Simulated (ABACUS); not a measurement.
# CdTe (F-43m) in ABACUS: settings compared, part 2 of 2

ABACUS 3.10.1. The steps go on from the part before.

### 4 Equation of state, SCAN, 30.95 Å³/atom (volume scaled by 0.94)

File run_abacus.py:

```python
"""ABACUS run from a structure file: ASE reads it, the script writes STRU, KPT and INPUT."""
import re
import subprocess
from ase.io import read
from ase.units import Bohr

atoms = read("CdTe.xyz")
atoms = atoms[(-atoms.numbers).argsort(kind="stable")]  # ABACUS lists atoms element by element
pseudo = {'Te': 'Te_ONCV_PBE-1.2.upf', 'Cd': 'Cd_ONCV_PBE-1.2.upf'}
orbital = {'Te': 'Te_confined-atom_8au_2s2p2d.orb', 'Cd': 'Cd_confined-atom_7au_3s2p2d1f.orb'}
magmoms = None
kmesh = [5, 5, 5]
params = {
    'suffix': 'CdTe',
    'calculation': 'scf',
    'basis_type': 'lcao',
    'pseudo_dir': './',
    'orbital_dir': './',
    'symmetry': 1,
    'dft_functional': 'scan',
    'ecutwfc': 103,
    'pseudo_rcut': 10,
    'nspin': 1,
    'nbands': 22,
    'ks_solver': 'genelpa',
    'smearing_method': 'fd',
    'smearing_sigma': 0.00367493,
    'scf_thr': 1e-07,
    'scf_nmax': 100,
    'mixing_type': 'broyden',
    'mixing_beta': 0.7,
    'cal_force': 1,
    'cal_stress': 1,
    'mixing_tau': 1,
    'out_mul': 1,
}

symbols = atoms.get_chemical_symbols()
elements = list(dict.fromkeys(symbols))
lines = ["ATOMIC_SPECIES"] + [f"{e} {atoms.get_masses()[symbols.index(e)]:.4f} {pseudo[e]}" for e in elements]
if orbital:
    lines += ["", "NUMERICAL_ORBITAL"] + [orbital[e] for e in elements]
lines += ["", "LATTICE_CONSTANT", f"{1 / Bohr:.10f}", "", "LATTICE_VECTORS"]
lines += [" ".join(f"{x:.10f}" for x in v) for v in atoms.cell]
lines += ["", "ATOMIC_POSITIONS", "Direct"]
for e in elements:
    lines += ["", e, "0.0", str(symbols.count(e))]
    for i, p in enumerate(atoms.get_scaled_positions(wrap=False)):
        if symbols[i] == e:
            mag = "" if magmoms is None else " mag " + " ".join(str(x) for x in (magmoms[i] if isinstance(magmoms[i], list) else [magmoms[i]]))
            lines.append(" ".join(f"{x:.10f}" for x in p) + " 1 1 1" + mag)
open("STRU", "w").write("\n".join(lines) + "\n")
open("KPT", "w").write("K_POINTS\n0\nGamma\n%d %d %d 0 0 0\n" % tuple(kmesh))
open("INPUT", "w").write("INPUT_PARAMETERS\n" + "".join(f"{k:<20s}{v}\n" for k, v in params.items()))

done = subprocess.run(['mpirun', '-np', '4', 'abacus'])
if done.returncode:
    raise SystemExit(done.returncode)
log = open("OUT.CdTe/running_scf.log").read()
print("final energy (eV):", re.findall(r"FINAL_ETOT_IS (\S+)", log))
```

File CdTe.xyz:

```xyz
2
Lattice="0.0000000000 3.1395734784 3.1395734784 3.1395734784 0.0000000000 3.1395734784 3.1395734784 3.1395734784 0.0000000000" Properties=species:S:1:pos:R:3 pbc="T T T"
Te     4.7093602176      4.7093602176      4.7093602176
Cd     0.0000000000      0.0000000000      0.0000000000
```

On the command line:

```sh
OMP_NUM_THREADS=1 python run_abacus.py > log
```

Hardware: 4 MPI ranks of Intel Xeon Platinum 8488C (Sapphire Rapids), shared host.

The run converged. Its results:

- Free energy: -6596.1990 eV
- Pressure: 6.5 GPa
- Band gap on the k mesh: 1.44 eV, direct
- Mulliken charges: Te -0.45; Cd +0.45 e

Caveat: the atomic orbitals were generated for these runs and aren't a published set; Mulliken charges move with the basis; the potentials were made for another functional, which shifts forces and pressure; spin-orbit coupling is left out, which moves the levels of the heavy elements; the basis of atomic orbitals isn't converged, which shifts pressures, moduli and gaps.

### 5 Equation of state, SCAN, 32.26 Å³/atom (volume scaled by 0.98)

run_abacus.py is that of step 4.

File CdTe.xyz:

```xyz
2
Lattice="0.0000000000 3.1834892848 3.1834892848 3.1834892848 0.0000000000 3.1834892848 3.1834892848 3.1834892848 0.0000000000" Properties=species:S:1:pos:R:3 pbc="T T T"
Te     4.7752339272      4.7752339272      4.7752339272
Cd     0.0000000000      0.0000000000      0.0000000000
```

On the command line:

```sh
OMP_NUM_THREADS=1 python run_abacus.py > log
```

Hardware: 4 MPI ranks of Intel Xeon Platinum 8488C (Sapphire Rapids), shared host.

The run converged. Its results:

- Free energy: -6596.2820 eV
- Pressure: 3.7 GPa
- Band gap on the k mesh: 1.32 eV, direct
- Mulliken charges: Te -0.49; Cd +0.49 e

Caveat: the atomic orbitals were generated for these runs and aren't a published set; Mulliken charges move with the basis; the potentials were made for another functional, which shifts forces and pressure; spin-orbit coupling is left out, which moves the levels of the heavy elements; the basis of atomic orbitals isn't converged, which shifts pressures, moduli and gaps.

### 6 Equation of state, SCAN, 33.58 Å³/atom (volume scaled by 1.02)

run_abacus.py is that of step 5.

File CdTe.xyz:

```xyz
2
Lattice="0.0000000000 3.2262257841 3.2262257841 3.2262257841 0.0000000000 3.2262257841 3.2262257841 3.2262257841 0.0000000000" Properties=species:S:1:pos:R:3 pbc="T T T"
Te     4.8393386762      4.8393386762      4.8393386762
Cd     0.0000000000      0.0000000000      0.0000000000
```

Potentials or basis: SG15 ONCV 1.2 PBE, DZP LCAO (the cutoffs set its grid).

On the command line:

```sh
OMP_NUM_THREADS=1 python run_abacus.py > log
```

Results (log left out):

```yaml
Free_energy: -6596.3241 eV
Pressure: 1.5 GPa
Band_gap_on_the_k_mesh: 1.21 eV, direct
Mulliken_charges: Te -0.52; Cd +0.52 e
```

Caveat: the atomic orbitals were generated for these runs and aren't a published set; Mulliken charges move with the basis; the potentials were made for another functional, which shifts forces and pressure; spin-orbit coupling is left out, which moves the levels of the heavy elements; the basis of atomic orbitals isn't converged, which shifts pressures, moduli and gaps.

### 7 Equation of state, SCAN, 34.90 Å³/atom (volume scaled by 1.06)

run_abacus.py is that of step 6.

File CdTe.xyz:

```xyz
2
Lattice="0.0000000000 3.2678590959 3.2678590959 3.2678590959 0.0000000000 3.2678590959 3.2678590959 3.2678590959 0.0000000000" Properties=species:S:1:pos:R:3 pbc="T T T"
Te     4.9017886438      4.9017886438      4.9017886438
Cd     0.0000000000      0.0000000000      0.0000000000
```

On the command line:

```sh
OMP_NUM_THREADS=1 python run_abacus.py > log
```

It converged, with:

```
Free energy            : -6596.3334 eV
Pressure               : -0.3 GPa
Band gap on the k mesh : 1.09 eV, direct
Mulliken charges       : Te -0.55; Cd +0.55 e
```

Caveat: the atomic orbitals were generated for these runs and aren't a published set; Mulliken charges move with the basis; the potentials were made for another functional, which shifts forces and pressure; spin-orbit coupling is left out, which moves the levels of the heavy elements; the basis of atomic orbitals isn't converged, which shifts pressures, moduli and gaps.

### 8 Equation of state, SCAN

This step only gathers the single runs of the series.

Results:

```
Equilibrium volume                      : 34.67 Å³/atom
Bulk modulus                            : 43 GPa
Pressure derivative of the bulk modulus : 4.9 (rough: it moves with the points fitted)
```

Energy against volume, from the lowest point:
| volume (Å³/atom) | energy (meV/atom) |
| --- | --- |
| 30.947 | 67.20 |
| 32.263 | 25.69 |
| 33.580 | 4.68 |
| 34.897 | 0.00 |

Caveat: the atomic orbitals were generated for these runs and aren't a published set; the potentials were made for another functional, which shifts forces and pressure; the basis of atomic orbitals isn't converged, which shifts pressures, moduli and gaps. Spin-orbit coupling is left out, which matters for the levels of Te.

### 9 How close it comes

Step 2. A measured gap of CdTe is 1.607 eV (0 K; a printed reference work, data compilation); the calculated 1.01 eV misses it by -0.60 eV. Spin-orbit coupling on Cd, Te is left out. The value is that of PBE in an atomic basis (PseudoDojo NC SR 0.4.1 PBE standard, DZP LCAO (the cutoffs set its grid)), whose error adds to the functional's,, without temperature or zero-point motion. Semilocal functionals fall short of measured gaps as a rule.

Step 3. A measured gap of CdTe is 1.607 eV (0 K; a printed reference work, data compilation); the calculated 1.26 eV misses it by -0.34 eV. Spin-orbit coupling on Cd, Te is left out. The value is that of SCAN in an atomic basis (SG15 ONCV 1.2 PBE, DZP LCAO (the cutoffs set its grid)), whose error adds to the functional's,, without temperature or zero-point motion.

Step 8. Measured bulk modulus of CdTe: 42 GPa (powder; quoted in “Multiscale insight into the Cd1-xZnxTe vibrational-mechanical properties -- High-pressure experiments and ab initio calculations”, 2023, arxiv:2306.14539). This calculation gives 43 GPa (+2.9 %). The fit is for a static lattice scaled at fixed shape and fixed fractional positions.
